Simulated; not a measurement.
# FeS: which magnetic state does the SCF reach?, part 3 of 3

Aim: see which self-consistent states FeS reaches from different starts at one fixed geometry, and which of them is lowest. FeS is taken in the deposited crystal structure (space group P4/nmm), 4 atoms in the cell. Source: COD entry 9011800; the sample's temperature and pressure aren't taken into account.

DFT LDA+U, PAW, plane waves, scalar-relativistic; U − J = 2.2 eV on Fe d.

**8. A moment on one site alone, plain SCF**

The input, input.yaml:

```yaml
crystal:
  lattice:
    - [3.6735, 0.0, 0.0]
    - [0.0, 3.6735, 0.0]
    - [0.0, 0.0, 5.0328]
  atoms:
    - { symbol: Fe, position: [0.0, 0.0, 0.0] }
    - { symbol: Fe, position: [0.5, 0.5, 0.0], spin: 4.0 }
    - { symbol: S, position: [0.0, 0.5, 0.2602] }
    - { symbol: S, position: [0.5, 0.0, 0.7398] }
magnetization:
  spin_polarized: true
hamiltonian:
  xc: lda
  pseudopotentials: { kind: paw }
  hubbard: { sites: [{ species: Fe, l: d, u_eff: 2.2 }] }
basis:
  ecutwfc: 420
kpoints:
  mp_grid: { grid: [6, 6, 5] }
scf:
  occupations: { method: gaussian, width: 0.02 }
  lower_state_search: "off"
output:
  forces: true
  stress: true
```

Output (excerpt; [...] marks lines left out):

```text
[... 11 lines as in an earlier run ...]
Bands: 29, of which v1, the nominal top of the filled ones, is band 22 counted from 1 (21 counted from 0)
[... 2 lines as in an earlier run ...]
Magnetic group: BNS 115.283 (UNI 943), of the structure as read, at distance tolerance 4.1e-5 Å
[... 9 lines as in an earlier run ...]
Starting moments: Σ|m| = 4 μB on 1 of 4 sites
[... 2 lines as in an earlier run ...]
[...]
Spin contamination: 2.4328 ħ² per cell (⟨S²⟩ above its minimum at these occupations)
Per-site moments (μB) at R_I (Å): [(-2.373063789862151, 0.9305081453144763), (2.3730478499667202, 0.9305081453144763), (1.927492558323373e-6, 0.9305081453144763), (1.9274925582433526e-6, 0.9305081453144763)]
Free energy (F): -10577.327767 eV
[...]
E sigma→0 (E₀):  -10577.327668 eV
Entropy (-TS):   -0.000200 eV (-0.050 meV/atom)
Fermi energy:    9.524488 eV
[... 29 lines left out: energy terms, forces, stress ...]
Occupation matrices written to <dir>
```

Wall time 17 s (2 threads of an Arm CPU, shared host); peak memory 0.39 GiB.

This is the state of step 3 again (antiferromagnetic), after 26 iterations.

**9. Parallel moments, Broyden mixing, no switch to direct minimisation**

input.yaml: that of step 8 with these lines changed.

```diff
@@ -6,3 +6,3 @@
   atoms:
-    - { symbol: Fe, position: [0.0, 0.0, 0.0] }
+    - { symbol: Fe, position: [0.0, 0.0, 0.0], spin: 4.0 }
     - { symbol: Fe, position: [0.5, 0.5, 0.0], spin: 4.0 }
@@ -23,2 +23,4 @@
   lower_state_search: "off"
+  algorithm: density_mixing
+  mixing: { algorithm: broyden, beta: 0.3 }
 output:
```

Output (excerpt; [...] marks lines left out):

```text
[... 24 lines as in an earlier run ...]
Starting moments: Σ|m| = 8 μB on 2 of 4 sites
[... 2 lines as in an earlier run ...]
SCF iter   1: F=—  HF=-10579.399763 eV  |F-HF|=—  |Δ(HF+E_count)|=         —  Δρ=1.67e-1 (↑3.67e-2 ↓1.67e-1)  dr2=3.14e1  dr2_m=5.00e0  M=4.507 μB ∫|m|=4.723 μB  β_m=0.30  ethr=3.10e-3  ⟨swp⟩=7.0  Hψ=8819  notcnv=0
[... 2 lines as in an earlier run ...]
[...]
[... 1 line as in an earlier run ...]
[...]
Spin contamination: 0.1253 ħ² per cell (⟨S²⟩ above its minimum at these occupations)
Per-site moments (μB) at R_I (Å): [(2.779523745425705, 0.9305081453144763), (2.779523745425705, 0.9305081453144763), (0.08540416487564963, 0.9305081453144763), (0.0854041648756493, 0.9305081453144763)]
Free energy (F): -10576.591946 eV
[...]
E sigma→0 (E₀):  -10576.591559 eV
Entropy (-TS):   -0.000775 eV (-0.194 meV/atom)
Fermi energy:    9.400065 eV
[... 29 lines left out: energy terms, forces, stress ...]
Occupation matrices written to <dir>
```

Wall time 7.3 s (2 threads of an Arm CPU, shared host); peak memory 0.42 GiB.

This is the state of step 2 again (ferromagnetic), after 18 iterations.

**10. Parallel moments, spin not held back in the first iterations, no switch to direct minimisation**

input.yaml: that of step 9 with these lines changed.

```diff
@@ -24,3 +24,3 @@
   algorithm: density_mixing
-  mixing: { algorithm: broyden, beta: 0.3 }
+  mixing: { spin_hold: "off" }
 output:
```

Output (excerpt; [...] marks lines left out):

```text
[... 24 lines as in an earlier run ...]
Starting moments: Σ|m| = 8 μB on 2 of 4 sites
[... 2 lines as in an earlier run ...]
SCF iter   1: F=—  HF=-10579.198679 eV  |F-HF|=—  |Δ(HF+E_count)|=         —  Δρ=1.75e-1 (↑4.13e-2 ↓1.75e-1)  dr2=3.21e1  dr2_m=5.90e0  M=4.497 μB ∫|m|=4.681 μB  β_m=0.30  ethr=3.10e-3  ⟨swp⟩=7.0  Hψ=8825  notcnv=0
[...]
[... 1 line as in an earlier run ...]
[...]
[... 1 line as in an earlier run ...]
[...]
Spin contamination: 0.1253 ħ² per cell (⟨S²⟩ above its minimum at these occupations)
Per-site moments (μB) at R_I (Å): [(2.779478070403459, 0.9305081453144763), (2.7794780704034587, 0.9305081453144763), (0.08538518770116334, 0.9305081453144763), (0.08538518770116309, 0.9305081453144763)]
Free energy (F): -10576.591946 eV
[...]
E sigma→0 (E₀):  -10576.591558 eV
Entropy (-TS):   -0.000776 eV (-0.194 meV/atom)
Fermi energy:    9.400089 eV
[... 29 lines left out: energy terms, forces, stress ...]
Occupation matrices written to <dir>
```

Run time: 5.2 s. Hardware: 2 threads of an Arm CPU, shared host; peak memory 0.42 GiB.

Nothing new: the 11 iterations lead to the state found in step 2 (ferromagnetic).

**11. All ends together**

```tsv
step	iterations	state	moments of Fe1 Fe2 (μB)	total (μB)	gap (eV)	pressure (GPa)	above lowest (meV/atom)
2	12	3	2.78 2.78	6.24	none	1.4	184
3	15	1	2.37 -2.37	0.00	none	-3.8	0.0
4	12	5	0.00 0.00	0.00	none	-20.0	227
5	41	2	2.32 2.32	4.90	none	-3.6	166
6	28	4	0.48 0.48	0.77	none	-18.6	216
7	18	2	2.32 2.32	4.90	none	-3.6	166
8	26	1	-2.37 2.37	0.00	none	-3.8	0.0
9	18	3	2.78 2.78	6.24	none	1.4	184
10	11	3	2.78 2.78	6.24	none	1.4	184
```

States are numbered from the lowest. Starts by step: 2 parallel moments, plain SCF; 3 opposed moments +-, plain SCF; 4 no spin polarisation; 5 spin on, no moments given (the program may seed its own), plain SCF; 6 parallel moments scaled by 0.2, plain SCF; 7 moments ++ scaled by 0.65, plain SCF; 8 a moment on one site alone, plain SCF; 9 parallel moments, Broyden mixing, no switch to direct minimisation; 10 parallel moments, spin not held back in the first iterations, no switch to direct minimisation.

The 9 runs of this session took 1.8 min in all, from 3.3 s to 39 s each.

Decimal logarithm of the largest residual (eV) by iteration, counted through all cycles of a run (7 of the 9 runs):

```tsv
iteration	step 2	step 3	step 4	step 5	step 6	step 8	step 9
1	1.5	1.5	1.9	1.9	1.9	1.8	1.5
2	0.5	0.4	1.8	1.1	1.0	1.8	0.5
3	0.1	0.1	0.7	0.4	0.4	1.4	0.1
4	0.0	-0.2	0.8	1.4	-0.3	0.7	0.0
5	-0.2	-1.3	-0.1	-0.3	-0.6	1.6	-0.2
8	-3.1	-2.5	-4.5	-0.6	-2.3	0.1	-2.1
12	-7.6	-5.6	-7.5	-3.8	-3.0	-0.4	-5.1
16	-	-	-	-2.3	-2.4	-2.2	-7.1
19	-	-	-	-3.8	-4.1	-3.4	-
23	-	-	-	-3.1	-5.3	-7.4	-
26	-	-	-	-1.7	-6.2	-8.2	-
30	-	-	-	-3.5	-	-	-
34	-	-	-	-2.8	-	-	-
37	-	-	-	-3.0	-	-	-
41	-	-	-	-9.0	-	-	-
```

**12. Results**

What follows sums up all 3 parts.

| quantity | value |
| --- | --- |
| distinct states | 5 from 9 converged runs |
| lowest state from plain starts | antiferromagnetic |
| its moments | Fe1 -2.37, Fe2 2.37 μB |
| total moment | 0.00 μB per cell |
| gap on the k-mesh | none |
| pressure | -3.8 GPa |
| largest force | 0.557 eV/Å |
| next state | ferromagnetic, 166 meV/atom higher |
| highest state | non-magnetic (no spin polarisation), 227 meV/atom higher |

In words: The 9 converged runs end in 5 distinct states. Switching spin polarisation off costs 227 meV/atom in free energy, smearing entropy included. The best ferromagnetic state lies 166 meV/atom above the best antiferromagnetic one; partly filled bands take part, so the difference isn't exchange alone. The search isn't exhaustive: larger magnetic cells and non-collinear orders weren't tried.
